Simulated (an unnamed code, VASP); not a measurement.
Two plane-wave programs on SiGe

Contents of INCAR:

```
SYSTEM = SiGe
PREC = Accurate ; ENCUT = 520
EDIFF = 1E-6 ; ISMEAR = 0
SIGMA = 0.05 ; LREAL = .False.
LASPH = .True. ; NELM = 60
ALGO = Normal ; ISIF = 2
LWAVE = .False. ; LCHARG = .True.
GGA = PS ; LELF = .True.
LVHAR = .True. ; NBANDS = 26
```

File KPOINTS:

```
Automatic mesh
0
Gamma
  12 12 6
  0 0 0
```

File POSCAR:

```
SiGe
1.0
    3.7414014124      0.0650091141     -0.0236609749
   -1.8144011619      3.5497356972      0.0738107065
   -0.0390917450      0.1182428524      6.3255087941
Si Ge
2 2
Direct
    0.7540428526      0.3926379752      0.8691797519
    0.2642106585      0.6704284766      0.3647260290
    0.6445766135      0.3307160353      0.4997858720
    0.3371683968      0.6062145555      0.0163063471
```

Input for the unnamed code:

```yaml
crystal:
  lattice:
    - [3.7414014124, 0.0650091141, -0.0236609749]
    - [-1.8144011619, 3.5497356972, 0.0738107065]
    - [-0.039091745, 0.1182428524, 6.3255087941]
  atoms:
    - { symbol: Si, position: [0.7540428526, 0.3926379752, 0.8691797519] }
    - { symbol: Si, position: [0.2642106585, 0.6704284766, 0.364726029] }
    - { symbol: Ge, position: [0.6445766135, 0.3307160353, 0.499785872] }
    - { symbol: Ge, position: [0.3371683968, 0.6062145555, 0.0163063471] }
basis:
  ecutwfc: 420
kpoints:
  mp_grid: { grid: [12, 12, 6] }
hamiltonian:
  xc: pbesol
scf:
  occupations: { method: gaussian, width: 0.05 }
output:
  forces: true
  stress: true
  eigenvalues: true
```

Alike in both runs: task single point; functional PBEsol; k mesh 12 × 12 × 6; occupations gaussian, width 0.05 eV; no spin polarisation.

|  | VASP | unnamed code |
| --- | --- | --- |
| version | VASP 6.6.1 | unnamed code |
| potentials or method | VASP PAW PBE potentials, release 64 (Si, Ge_d) | scalar-relativistic, plane waves, PAW |
| plane-wave cutoff (eV) | 520 | 420 |
| valence electrons in the cell | 36 | 36 |

|  | VASP | unnamed code | unnamed code less VASP |
| --- | --- | --- | --- |
| gap on the k mesh at the Fermi level (eV) | none | none | - |
| pressure (GPa) | 3.9 | 4.0 | +0.05 |
| largest component of the traceless stress (GPa) | 10.16 | 10.17 | +0.001 |
| rms of the force components (eV/Å) | 1.340 | 1.343 | +0.0033 |

Atom by atom the forces differ by 0.004 eV/Å (rms over components). A gap of «none» marks a metal or a gap that the smearing closes. With one functional, cell and mesh, what is left measures potentials, basis and numerics.

Caveats: the PAW data sets were made with another functional, which shifts forces and pressure a little (VASP).

How long it took:

- unnamed code: 131 s of wall time on 1 thread (processor not recorded), started by `dft run input.yaml --threads 1 --pin off --max-ram 1331MiB --backend cpu --events-out ev --progress --plain --runs-dir out`.

Each time is that of a single run on a shared host, so it is rough. A time includes anything else that the run computed. The unnamed code was a development build. These times show the scale of the cost.
